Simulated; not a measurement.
**YAs: levels along high-symmetry lines**

```yaml
crystal:
  lattice:
    - [0.00000, 2.91294, 2.91294]
    - [2.91294, 0.00000, 2.91294]
    - [2.91294, 2.91294, 0.00000]
  atoms:
    - { symbol: Y, position: [0.00000, 0.00000, 0.00000] }
    - { symbol: As, position: [0.50000, 0.50000, 0.50000] }
```

Atoms are numbered in the order listed.

Conventional cell: a = 5.826 Å, b = 5.826 Å, c = 5.826 Å, α = 90.00°, β = 90.00°, γ = 90.00°. Around Y (atom 1) lie 6 As at 2.91 Å. As (atom 2) has 6 Y at 2.91 Å as nearest neighbours.

The cell is the one relaxed in the Materials Project (mp-933), not relaxed further here; entries there can be hypothetical.

Computed with DFT, r2SCAN, all-electron LAPW, scalar-relativistic.

Numerical set-up: a Γ-centred 10×10×10 k mesh, Fermi–Dirac smearing of 0.05 eV, basis error target 1 meV/atom, no spin polarisation.

Points in fractions of the reciprocal vectors of this cell: Γ (0, 0, 0), X (0.5, 0, 0.5), U (0.625, 0.25, 0.625), K (0.375, 0.375, 0.75), L (0.5, 0.5, 0.5), W (0.5, 0.25, 0.75). The path joins them by straight lines in the order Γ–X–U–K–Γ–L–W–X; legs that retrace an earlier one aren't tabulated. Energies are in eV from the Fermi level.

Problem. Is there a gap?

Solution. none: bands cross the Fermi level, a metal.

Problem. List the levels between -8 and 2 eV at the symmetry points.

Solution. 
Γ: 0.38 (×3), 1.67 (×3)
X: -2.94, -0.86 (×2), -0.17
U: -2.77, -2.74, -1.56, 1.62
K: -2.77, -2.74, -1.56, 1.62
L: -4.41, -2.11 (×2)
W: -2.49 (×2), -2.41

The run behind this (2 atoms in its input) took 19 s (wall time) on one thread (processor not recorded). The program was a development build.
